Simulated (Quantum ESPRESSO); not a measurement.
## TaRu: single point with PBE

Crystal: TaRu.

```
Ta Ru
1.0
     1.65412   -2.34161    0.00000
     1.65412    2.34161    0.00000
     0.00000    0.00000    4.16242
Ta Ru
1 1
Direct
  0.50000 0.50000 0.50000
  0.00000 0.00000 0.00000
```

The cell comes from a database or a generator and needn't be the stable form of this composition.

```json
{
 "Program": "Quantum ESPRESSO 7.5",
 "Task": "single point",
 "Functional": "PBE",
 "Potentials or basis": "SSSP 1.3 efficiency PBE",
 "Cutoff": "816 eV",
 "Density cutoff": "5987 eV",
 "k mesh": "10 × 10 × 7",
 "Occupations": "fermi-dirac, width 0.05 eV",
 "Spin": "no spin polarisation"
}
```

```
Pressure               : -1.0 GPa
Band gap on the k mesh : none (metal or under the smearing width)
```

Stress tensor (GPa, compression positive):
```
 0.10  0.00  0.00
 0.00 -2.61  0.00
 0.00  0.00 -0.47
```

Levels at points of the mesh, in eV from the Fermi level:
```
             k point  band 12  band 13  band 14  band 15  band 16  band 17
  (0.00, 0.00, 0.00)    -2.66    -1.61    -0.33    -0.30     0.99     2.48
 (0.00, -0.50, 0.00)    -2.63    -1.85    -1.48    -0.75     0.01     2.88
(-0.50, -0.50, 0.00)    -4.08     0.54     1.09     1.88     3.07     4.03
```

It took 41 s on 1 thread of Intel(R) Xeon(R) Platinum 8488C (Sapphire Rapids), on a shared host, peak memory 0.32 GiB.

Spin-orbit coupling is left out, which matters for the levels of Ta.
